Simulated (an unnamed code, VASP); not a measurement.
# One calculation of ZnO, two programs

```
Zn O
1.0
     3.23003    0.00000    0.00000
    -1.61501    2.79729    0.00000
     0.00000    0.00000    5.21437
Zn O
2 2
Cartesian
  0.0000 1.8649 0.0083
  1.6150 0.9324 2.6155
  0.0000 1.9449 1.9841
  1.6150 0.9324 4.5913
```

Alike in both runs: task single point; functional PBEsol; k mesh 12 × 12 × 6; occupations gaussian, width 0.05 eV; no spin polarisation.

|  | VASP | unnamed code |
| --- | --- | --- |
| version | VASP 6.6.1 | unnamed code |
| potentials or method | VASP PAW PBE potentials, release 64 (Zn, O) | scalar-relativistic, plane waves, PAW |
| plane-wave cutoff (eV) | 520 | 420 |
| valence electrons in the cell | 36 | 36 |

```csv
,VASP,unnamed code,unnamed code less VASP
gap on the k mesh at the Fermi level (eV),0.69,0.71,+0.014
least direct gap on the mesh (eV),0.69,0.71,+0.014
pressure (GPa),1.3,0.3,-0.98
largest component of the traceless stress (GPa),2.60,2.45,-0.144
rms of the force components (eV/Å),0.313,0.300,-0.0136
```

Atom by atom the forces differ by 0.014 eV/Å (rms over components).

Caveats: the PAW data sets were made with another functional, which shifts forces and pressure a little (VASP).
